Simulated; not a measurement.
# How much do the gradients of Cs₄PbCl₆ depend on the method?

Cell: a Materials Project structure (computed, not necessarily an observed phase), taken as it stands.

Space group R-3c:H (No. 167); a = 13.2513, c = 16.7469 Å, γ = 120.00°.

| site | Wyckoff | site symmetry | x | y | z |
| --- | --- | --- | --- | --- | --- |
| Cs1 | 6a | 32 | 0.0000 | 0.0000 | 0.2500 |
| Cs3 | 18e | .2 | 0.0395 | 0.7061 | 0.5833 |
| Pb | 6b | -3. | 0.0000 | 0.0000 | 0.5000 |
| Cl | 36f | 1 | 0.1631 | 0.1903 | 0.3991 |

One atom of each set is listed; the run and its k-mesh use a cell of 22 atoms with edges of 9.47, 9.47, 9.47 Å.

First run. Level of theory: DFT, PBE, plane waves and PAW, scalar-relativistic, 420 eV cutoff, Γ-centred 3×3×3 k-points, Fermi–Dirac smearing 0.02 eV.

```tsv
site	V_zz (10²¹ V/m²)	η
Cs1	-8.57	0.00
Cs3	-3.36	0.17
Pb	-1.20	0.00
Cl	4.74	0.17
```

Second run. The same atoms and settings, except that the functional is r2SCAN and the cutoff is 500 eV.

(1) Given the first result, estimate the second.

## Answers

(1) 

```tsv
site	V_zz	η	change of V_zz
Cs1	-8.97	0.00	-0.40
Cs3	-3.44	0.15	-0.08
Pb	-1.11	0.00	+0.09
Cl	4.44	0.20	-0.30
```

The largest change of V_zz is on Cs1, from -8.57 to -8.97. In per cent, |V_zz| changes by +2 to +5 on Cs, -7 on Pb, -6 on Cl (all sites that start above 0.5).

Spin–orbit coupling is left out, which by the program's warning shifts gradients at and beside heavy atoms such as Pb by some per cent, and by up to a factor of two.

Timing: of two timed runs behind this (inputs of 22 atoms), the shorter took 1.9 min of wall time and the longer 4.1 min, on one thread of Arm Neoverse N1. Launch command: `dft run input.yaml --threads 1 --pin off --max-ram 2560MiB --backend cpu --events-out ev --progress --plain --runs-dir out`. The hosts were shared, so the times are rough. The program was a development build.
